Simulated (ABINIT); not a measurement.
Crystal: NdN.

```
CELL_PARAMETERS angstrom
0.00000 2.56600 2.56600
2.56600 0.00000 2.56600
2.56600 2.56600 0.00000
ATOMIC_POSITIONS crystal
Nd 0.50000 0.50000 0.50000
N 0.00000 0.00000 0.00000
```

- Program: ABINIT 10.8.3 (patched build)
- Task: relaxation of cell and atoms
- Functional: PBEsol
- Potentials or basis: JTH PAW PBE v2.0
- Cutoff: 707 eV
- k mesh: 7 × 7 × 7
- Occupations: fermi-dirac, width 0.05 eV
- Spin: collinear spin, ferromagnetic start
- Starting moments: [3.0, 0.0] μB

At the start: pressure -8.9 GPa; volume 16.90 Å³/atom.

Question: How do energy, volume and symmetry change on relaxing?

Answer: Over 5 steps the energy falls by 41.1 meV/atom and the volume is 15.53 Å³/atom (-8.1 %); space group Fm-3m (No. 225, to 0.05 Å); moment 2.97 μB per cell.

Step by step:
| step | energy change (eV) | largest force (eV/Å) | pressure (GPa) | volume (Å³) |
| --- | --- | --- | --- | --- |
| 1 | 0.0000 | 0.0000 | -8.86 | 33.79 |
| 2 | -0.0433 | 0.0000 | -6.35 | 32.88 |
| 3 | -0.0816 | 0.0000 | 0.90 | 30.85 |
| 4 | -0.0822 | 0.0000 | -0.12 | 31.08 |
| 5 | -0.0822 | 0.0000 | 0.00 | 31.05 |

Final structure:
```xyz
2
Lattice="0.0000 2.4948 2.4948 2.4948 0.0000 2.4948 2.4948 2.4948 0.0000" Properties=species:S:1:pos:R:3 pbc="T T T"
Nd    2.4948    2.4948    2.4948
N     0.0000    0.0000    0.0000
```

Caveat: the magnetic or orbital state may not be the lowest; the PAW data sets were made with another functional, which shifts forces and pressure a little; without U or exact exchange the f levels are misplaced, which can close gaps and shift moments and volumes.

The PBEsol cell relaxation behind this (2 atoms in its input) took 8 min of wall time on one thread of Arm Neoverse V1. Launch command: `abinit run.abi > log 2>&1`. The host was shared with other jobs, which can slow a run.
